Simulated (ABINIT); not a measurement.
Crystal: SnS.

```
Sn S
1.0
     0.00000    2.90000    2.90000
     2.90000    0.00000    2.90000
     2.90000    2.90000    0.00000
Sn S
1 1
Direct
  0.50000 0.50000 0.50000
  0.00000 0.00000 0.00000
```

Measurements of this composition are mostly on another form, of space group No. 62.

Base run:

| Item | Value |
| --- | --- |
| Program | ABINIT 10.8.3 (patched build) |
| Functional | LDA |
| Potentials or basis | JTH PAW LDA v2.0 |
| Cutoff | 599 eV |
| k mesh | 8 × 8 × 8 |
| Occupations | fermi-dirac, width 0.05 eV |
| Spin | no spin polarisation |

Its results: pressure -3.3 GPa.

Task: The run is repeated on the same cell with these changes: functional from LDA to PBEsol; potentials or basis from JTH PAW LDA v2.0 to JTH PAW PBE v2.0. What comes out?

Result: Pressure -1.8 GPa.

Caveats: the PAW data sets were made with another functional, which shifts forces and pressure a little (some runs).

Wall time of the runs with 2 atoms in the input: LDA band structure, 1.8 min; PBEsol band structure, 1.9 min. They ran on one thread of Arm Neoverse V1. Launch command: `abinit run.abi > log 2>&1`. Each time covers all that its run computed. The hosts were shared with other jobs, which can slow a run.
